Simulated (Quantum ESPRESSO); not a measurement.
NaNiO2:

```
Ni Na O
1.0
     2.66500   -1.43000    0.00000
     2.66500    1.43000    0.00000
    -1.95766    0.00000    5.23600
Ni Na O
1 1 2
Direct
  0.00000 0.00000 0.00000
  0.50000 0.50000 0.50000
  0.72200 0.72200 0.20500
  0.27800 0.27800 0.79500
```

Base run:

```yaml
Program: Quantum ESPRESSO 7.5
Functional: PBEsol
Potentials_or_basis: GBRV 1.5 PBEsol
Cutoff: 612 eV
Density_cutoff: 4898 eV
k_mesh: 11 × 11 × 5
Occupations: fermi-dirac, width 0.05 eV
Spin: collinear spin, ferromagnetic start
Starting_moments: "[1.0, 0.0, 0.0, 0.0] μB"
```

Its results: band gap on the k mesh none (metal or under the smearing width); pressure -6.1 GPa; net moment 1.00 μB per cell; site moments Ni +0.71; Na +0.00; O +0.12 μB; largest force 1.259 eV/Å.

Q: The run is repeated on the same cell with these changes: potentials or basis from GBRV 1.5 PBEsol to PseudoDojo 0.4.1 SR PBEsol standard; cutoff from 612 eV to 1333 eV; density cutoff from 4898 eV to 5333 eV; k mesh from 11 × 11 × 5 to 9 × 9 × 4. What comes out?

A: Band gap on the k mesh none (metal or under the smearing width); pressure -7.0 GPa; net moment 1.00 μB per cell; site moments Ni +0.72; Na +0.00; O +0.11 μB; largest force 1.256 eV/Å.

Caveats: a cell with one magnetic atom can't hold antiferromagnetic order, which such compounds often take; semilocal functionals often make such compounds metallic where correlation or magnetic order opens a gap, which also shifts bond lengths; forces of over 1 eV/Å show positions far from the minimum, so gaps and moduli don't describe the material at rest.

Not every run made on this cell is shown here.

Timing: of two timed runs behind this (PBEsol band structure; inputs of 4 atoms), the shorter took 1.8 min of wall time and the longer 7.3 min, on 1 to 2 threads or MPI ranks of Intel Xeon 6975P-C (Granite Rapids) or Intel Xeon Platinum 8581C (Emerald Rapids). The hosts were shared with other jobs, which can slow a run.
